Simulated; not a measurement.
The system is YbGe2Ru2.

```
Yb Ru Ge
1.0
    -2.10150    2.10150    4.88150
     2.10150   -2.10150    4.88150
     2.10150    2.10150   -4.88150
Yb Ru Ge
1 2 2
Direct
  0.00000 0.00000 0.00000
  0.25000 0.75000 0.50000
  0.75000 0.25000 0.50000
  0.62500 0.62500 0.00000
  0.37500 0.37500 0.00000
```

Base run:

- Program: an electronic-structure code
- Functional: PBEsol
- Potentials or basis: built-in PAW
- Cutoff: 420 eV (not typed: the program's choice for these potentials)
- k mesh: 8 × 8 × 8
- Occupations: fermi-dirac, width 0.05 eV
- Spin: collinear spin, ferromagnetic start
- Starting moments: [1.0, 1.0, 1.0, 0.0, 0.0] μB
- Fixed moment: 3 μB

Its results: pressure 1.7 GPa; net moment 3.00 μB per cell; largest force 0.150 eV/Å.

Question: The run is repeated on the same cell with these changes: k mesh from 8 × 8 × 8 to 9 × 9 × 9; fixed moment from 3 μB to none. What comes out?

Answer: Pressure -0.4 GPa; net moment 0.00 μB per cell; largest force 0.800 eV/Å.

Caveats: the cell's inner coordinates are idealised or old, which leaves forces on the atoms; the PAW data sets come from PBE, with cores solved anew for the run's functional, which leaves a small shift of forces and pressure; the total moment is fixed, so each spin has its own Fermi level (some runs); the thresholds are loose for stress (some runs); the starting moments weren't kept (some runs).

Wall-clock times with 5 atoms in the input: PBEsol single point, 38 s; PBEsol band structure, 95 s. They ran on 2 threads of Arm Neoverse V1. Launch command: `dft run input.yaml --threads 2 --pin off --max-ram 5632MiB --backend cpu --events-out ev --progress --plain --runs-dir out`. The times give a sense of scale, and aren't a controlled comparison. The hosts were shared with other jobs. The program was a development build.
